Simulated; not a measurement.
Crystal: LaTe.

```
CELL_PARAMETERS angstrom
0.00000 3.21800 3.21800
3.21800 0.00000 3.21800
3.21800 3.21800 0.00000
ATOMIC_POSITIONS crystal
La 0.00000 0.00000 0.00000
Te 0.50000 0.50000 0.50000
```

- Program: an electronic-structure code
- Task: relaxation of cell and atoms
- Functional: PBEsol
- Dispersion: D3(BJ)
- Potentials or basis: built-in PAW
- Cutoff: 420 eV (not typed: the program's choice for these potentials)
- k mesh: 7 × 7 × 7
- Occupations: fermi-dirac, width 0.05 eV
- Spin: no spin polarisation

At the start: volume 33.32 Å³/atom.

**Question.** How do energy, volume and symmetry change on relaxing?

**Answer.** It ends after 5 steps and the volume is 31.35 Å³/atom (-5.9 %); space group Fm-3m (No. 225, to 0.05 Å).

The path:
| step | energy change (eV) | largest force (eV/Å) | volume (Å³) |
| --- | --- | --- | --- |
| 1 | 0.0000 | 0.0000 | 66.65 |
| 2 | -0.0150 | 0.0000 | 59.68 |
| 3 | -0.0477 | 0.0000 | 63.01 |
| 4 | -0.0481 | 0.0000 | 62.71 |
| 5 | -0.0477 | 0.0000 | 62.71 |

Final structure:
```xyz
2
Lattice="0.0000 3.1533 3.1533 3.1533 0.0000 3.1533 3.1533 3.1533 0.0000" Properties=species:S:1:pos:R:3 pbc="T T T"
La    0.0000    0.0000    0.0000
Te    3.1533    3.1533    3.1533
```

Caveat: the plane-wave basis is chosen anew once the cell has moved, so the energies of steps on either side of that aren't comparable; pairwise dispersion overbinds metals, which lowers pressure and volume; the PAW data sets come from PBE, with cores solved anew for the run's functional, which leaves a small shift of forces and pressure.

Time and hardware: the PBEsol+D3(BJ) cell relaxation behind this (2 atoms in its input) took 3.6 s of wall time on 2 threads of Intel Xeon Platinum 8488C (Sapphire Rapids), with a peak memory of 0.44 GiB. Launch command: `dft run input.yaml --threads 2 --pin off --max-ram 5632MiB --backend cpu --events-out ev --progress --plain --runs-dir out`. The host was shared, and the program was a development build.
